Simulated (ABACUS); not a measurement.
TaSeS:

```
Ta Se S
1.0
     3.43333    0.00000    0.00000
    -1.71666    2.97335    0.00000
     0.00000    0.00000    6.39995
Ta Se S
1 1 1
Direct
  0.00000 0.00000 0.01060
  0.66667 0.33333 0.74391
  0.33333 0.66667 0.24549
```

The cell comes from a database or a generator and needn't be the stable form of this composition.

* Program: ABACUS 3.10.1
* Task: single point
* Functional: PBE
* Potentials or basis: PseudoDojo NC SR 0.4.1 PBE standard
* Cutoff: 1184 eV
* Density cutoff: 4735 eV
* Basis: plane waves
* k mesh: 9 × 9 × 4
* Occupations: fermi-dirac, width 0.05 eV
* Spin: no spin polarisation

On this cell: pressure -0.3 GPa; largest force 0.173 eV/Å; band gap on the k mesh none (metal or under the smearing width).

The same run follows on a disturbed copy (atoms moved at random, drawn with an rms of 0.05 Å):

```
Ta Se S
1.0
     3.43333    0.00000    0.00000
    -1.71666    2.97335    0.00000
     0.00000    0.00000    6.39995
Ta Se S
1 1 1
Direct
  0.02318 0.01582 0.01090
  0.66014 0.33410 0.74662
  0.33711 0.67548 0.24853
```

Task: What changes?

Result: The energy (extrapolated to zero smearing) moves by +7.6 meV/atom; pressure -0.2 GPa; largest force 0.663 eV/Å; band gap on the k mesh none (metal or under the smearing width).

Forces in eV/Å, atoms in the order of the input:
```
Ta  -0.463 -0.227  0.417
Se   0.309  0.199 -0.073
S    0.154  0.028 -0.344
```

Stress tensor (GPa, compression positive):
```
 0.08  0.28 -0.69
 0.28 -0.47 -0.70
-0.69 -0.70 -0.24
```

Caveats: this functional lacks dispersion, which binds the layers, so the pressure and a relaxed spacing across them are unreliable (some runs).

Run times: of two timed runs behind this (PBE single point; inputs of 3 atoms), the shorter took 25 s of wall time and the longer 99 s, on 4 MPI ranks of Intel Xeon Platinum 8375C (Ice Lake). Launch command: `OMP_NUM_THREADS=1 mpirun -np 4 abacus > log`. The hosts were shared with other jobs, which can slow a run.
